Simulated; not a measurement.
Runs of the program on Al2Au. It takes space group Fm-3m (No. 225, cubic). Conventional cell: a = 6.000 Å, b = 6.000 Å, c = 6.000 Å, α = 90.00°, β = 90.00°, γ = 90.00°. Au (site symmetry m-3m) is surrounded by 8 Al at 2.60 Å. Al (site symmetry -43m) has 4 Au at 2.60 Å as nearest neighbours.

```csv
task,level,cell,cutoff (eV),pressure (GPa)
band structure,LDA,as given,228,-2.6
band structure,PBEsol,as given,228,(a)
relaxation of cell and atoms,PBEsol,relaxed to 10 GPa,-,10.0
relaxation of cell and atoms,PBEsol,relaxed to 5 GPa,-,5.0
band structure,r2SCAN,as given,228,0.6
```

Alike in all rows: potentials or basis all-electron LAPW, scalar-relativistic; no spin polarisation; k mesh 8 × 8 × 8; smearing fermi-dirac 0.05 eV; basis error allowed 0.002 eV/atom.

Question: Fill in the values left out.

Answer: (a) 0.0.

Runs at the PBE level aren't shown here.

Time and hardware: 5 timed runs behind this (inputs of 3 atoms) took 8.9 to 18 s of wall time each (median 10 s), on 2 threads of Arm Neoverse V2. The hosts were shared, so the times are rough. The program was a development build.
